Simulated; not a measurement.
**BaGaBO3F2 — 135Ba NMR of the central transition**

Cell: a COD entry, atoms as given.

Space group P6_3/m (No. 176); a = 4.9070, c = 9.6200 Å, γ = 120.00°.

| site | Wyckoff | site symmetry | x | y | z |
| --- | --- | --- | --- | --- | --- |
| Ba | 2b | -3.. | 0.0000 | 0.0000 | 0.0000 |
| Ga | 2c | -6.. | 0.3333 | 0.6667 | 0.2500 |
| B | 2d | -6.. | 0.6667 | 0.3333 | 0.2500 |
| O | 6h | m.. | 0.3775 | 0.3114 | 0.2500 |
| F | 4f | 3.. | 0.3333 | 0.6667 | 0.0457 |

One atom of each set is listed.

Method: Kohn–Sham DFT, PBE, plane waves and PAW (field gradients read without the response of the frozen cores, which leaves them typically 4 to 6 % off), scalar-relativistic, 420 eV cutoff, Γ-centred 5×5×2 k-points, Fermi–Dirac smearing 0.02 eV.

135Ba has I = 3/2 and Q = 153.0 mb (Pyykkö 2018); at 28.2 T its Larmor frequency is ν₀ = 120.1 MHz (from the bare nuclear moment; shielding lowers the observed one by a per cent or two). Only the quadrupole interaction is simulated: positions count from each site's isotropic chemical shift, and J coupling is left out, as are shift anisotropy and dipolar coupling, which fast spinning averages.

Simulated pattern of one Ba site (fast magic-angle spinning, Gaussian broadening 0.1 kHz):

(offset (kHz), height): (-2.750, 0), (-2.669, 1), (-2.588, 4), (-2.507, 5), (-2.426, 5), (-2.345, 5), (-2.264, 5), (-2.183, 5), (-2.102, 6), (-2.021, 6), (-1.940, 6), (-1.859, 6), (-1.778, 7), (-1.697, 35), (-1.616, 79), (-1.535, 58), (-1.454, 46), (-1.373, 41), (-1.292, 38), (-1.211, 37), (-1.130, 36), (-1.049, 36), (-0.968, 36), (-0.887, 38), (-0.806, 39), (-0.725, 42), (-0.644, 47), (-0.563, 56), (-0.482, 78), (-0.402, 100), (-0.321, 28), (-0.240, 1)

Problem. Which |C_Q| and η does the pattern imply?

Solution. The pattern spans 2.27 kHz before broadening and its centre of gravity is at -1.06 kHz, which fixes P_Q; the places of the horns and steps fix η. That gives P_Q = 2.25 MHz, |C_Q| = 2.25 MHz and η = 0.00. The sign of C_Q can't be read from the pattern.

An axis of threefold or higher order runs through Ba, so V_zz lies along it and η is zero.

At this cell the principal stresses reach 5 GPa in size with PBE, which can matter for small gradients. The largest force is 0.5 eV/Å, so the atoms aren't at the calculated equilibrium and relaxing them would move these values. Without spin–orbit coupling (the program notes it for Ba) the gradients can shift by some per cent, and by up to a factor of two, as the program warns.

Run time: the run behind this (16 atoms in its input) took 10 s (wall time) on one thread of Intel Xeon Platinum 8375C (Ice Lake), with a peak memory of 0.6 GiB. Command: `dft run input.yaml --threads 1 --pin off --max-ram 3072MiB --backend cpu --events-out ev --progress --plain --runs-dir out`. The host was shared, and the program was a development build.
